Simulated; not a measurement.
**Bi2Te2Se: single point with PBE**

Crystal: Bi2Te2Se.

```
Bi Te Se
1.0
     2.16097    1.24764   10.58557
    -2.16097    1.24764   10.58557
     0.00000   -2.49527   10.58557
Bi Te Se
2 2 1
Direct
  0.39172 0.39172 0.39172
  0.60828 0.60828 0.60828
  0.78040 0.78040 0.78040
  0.21960 0.21960 0.21960
  0.00000 0.00000 0.00000
```

The cell is a database's computed one.

| Property | Result |
| --- | --- |
| Program | unnamed code |
| Task | single point |
| Functional | PBE |
| Potentials or basis | built-in PAW |
| Cutoff | 420 eV (not typed: the program's choice for these potentials) |
| k mesh | 13 × 13 × 13 |
| Occupations | fermi-dirac, width 0.05 eV |
| Spin | no spin polarisation |

* Pressure: 0.9 GPa
* Largest force: 0.130 eV/Å
* Band gap on the k mesh: 0.47 eV, direct

Forces in eV/Å, atoms in the order of the input:
```
Bi   0.000  0.000 -0.044
Bi   0.000  0.000  0.044
Te   0.000  0.000  0.130
Te   0.000  0.000 -0.130
Se   0.000  0.000  0.000
```

Levels at points of the mesh, in eV from the valence-band top:
```csv
k point,band 36,band 37,band 38,band 39,band 40,band 41,band 42,band 43
"(0.00, 0.00, 0.00)",-1.01,-0.62,-0.62,0.00,0.47,1.40,1.40,2.22
```

Run time: 30 s on 2 threads of AMD EPYC 7B13 (Zen 3), with other jobs on the host, peak memory 1.4 GiB.

Caveat: odd divisions of the mesh miss points on the zone boundary, where band edges often lie, so the gap on the mesh can be too wide; spin-orbit coupling is left out, which as a rule narrows the gap of such compounds by several tenths of an eV. A k mesh can miss the band edges.
